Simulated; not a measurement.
Crystal: TaSe2.

```
CELL_PARAMETERS angstrom
3.43000 0.00000 0.00000
-1.71500 2.97047 0.00000
0.00000 0.00000 12.71000
ATOMIC_POSITIONS crystal
Ta 0.00000 0.00000 0.75000
Ta 0.00000 0.00000 0.25000
Se 0.66667 0.33333 0.88200
Se 0.33333 0.66667 0.38200
Se 0.66667 0.33333 0.61800
Se 0.33333 0.66667 0.11800
```

- Program: an electronic-structure code
- Task: relaxation of cell and atoms
- Functional: BLYP
- Dispersion: D4
- Potentials or basis: built-in PAW
- Cutoff: 420 eV (not typed: the program's choice for these potentials)
- k mesh: 7 × 7 × 2
- Occupations: fermi-dirac, width 0.05 eV
- Spin: no spin polarisation

At the start: volume 21.58 Å³/atom.

**Question.** Where does the relaxation end?

**Answer.** It ends after 6 steps and the volume is 22.06 Å³/atom (+2.2 %); space group P6_3/mmc (No. 194, to 0.05 Å).

The path:
```csv
step,energy change (eV),largest force (eV/Å),volume (Å³)
1,0.0000,0.3314,129.50
2,-0.0523,0.0591,131.80
3,-0.0535,0.0272,132.84
4,-0.0538,0.0059,132.61
5,-0.0540,0.0001,132.35
6,-0.0545,0.0001,132.35
```

Final structure:
```cif
data_structure
_symmetry_space_group_name_H-M 'P 1'
_symmetry_Int_Tables_number 1
_cell_length_a 3.4846
_cell_length_b 3.4846
_cell_length_c 12.5859
_cell_angle_alpha 90.000
_cell_angle_beta 90.000
_cell_angle_gamma 120.000
_cell_volume 132.35
loop_
_atom_site_label
_atom_site_type_symbol
_atom_site_fract_x
_atom_site_fract_y
_atom_site_fract_z
_atom_site_occupancy
Ta1 Ta 0.00000 0.00000 0.75000 1
Ta2 Ta 0.00000 0.00000 0.25000 1
Se1 Se 0.66667 0.33333 0.88340 1
Se2 Se 0.33333 0.66667 0.38340 1
Se3 Se 0.66667 0.33333 0.61660 1
Se4 Se 0.33333 0.66667 0.11660 1
```

Caveat: the plane-wave basis is chosen anew once the cell has moved, so the energies of steps on either side of that aren't comparable; the PAW data sets come from PBE, with cores solved anew for the run's functional, which leaves a small shift of forces and pressure.

Run time: the BLYP+D4 cell relaxation behind this (6 atoms in its input) needed 31 s of wall time on 2 threads of Arm Neoverse V1, with a peak memory of 0.46 GiB. The command was `dft run input.yaml --threads 2 --pin off --max-ram 5632MiB --backend cpu --events-out ev --progress --plain --runs-dir out`. The host was shared with other jobs. The program was a development build.
